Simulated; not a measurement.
Space group P4/mmm (No. 123). a = 3.659 Å, b = 3.659 Å, c = 6.266 Å, α = 90.00°, β = 90.00°, γ = 90.00°
| atom | site | symmetry | x | y | z |
| --- | --- | --- | --- | --- | --- |
| Rb | 1d | 4/mmm | 0.5000 | 0.5000 | 0.5000 |
| Al | 1a | 4/mmm | 0.0000 | 0.0000 | 0.0000 |
| F | 2f | mmm. | 0.5000 | 0.0000 | 0.0000 |
| F | 2g | 4mm | 0.0000 | 0.0000 | 0.2814 |

Equation of state of this RbAlF$_{4}$ structure (not necessarily the ground state), with shape and atoms relaxed at each volume where symmetry leaves them free. Level of theory: DFT r2SCAN, scalar-relativistic, plane waves, PAW.

Settings: cutoff 500 eV, Γ-centred mesh 6×6×4 on the computed 6-atom cell, Gaussian smearing of 0.02 eV; no spin polarisation.

```json
{"V (Å³/atom)": "13.143", "E − E(largest V) (meV/atom)": "2.44", "P (GPa)": "4.56", "gap on mesh (eV)": "8.39"}
{"V (Å³/atom)": "13.562", "E − E(largest V) (meV/atom)": "-6.11", "P (GPa)": "2.05", "gap on mesh (eV)": "8.22"}
{"V (Å³/atom)": "13.981", "E − E(largest V) (meV/atom)": "-8.69", "P (GPa)": "-0.02", "gap on mesh (eV)": "8.06"}
{"V (Å³/atom)": "14.401", "E − E(largest V) (meV/atom)": "-6.37", "P (GPa)": "-1.71", "gap on mesh (eV)": "7.89"}
{"V (Å³/atom)": "14.820", "E − E(largest V) (meV/atom)": "0.00", "P (GPa)": "-3.11", "gap on mesh (eV)": "7.73"}
```

**Question.** Fit a third-order Birch–Murnaghan equation to E(V).

**Answer.** V0 = 13.98 Å³/atom, B0 = 62 GPa, B0' = 5.5.

Cost: 5 runs of about 6.8 core-minutes in all, on Intel Xeon Processor @ 2.50GHz (Skylake/Cascade Lake) (shared hosts).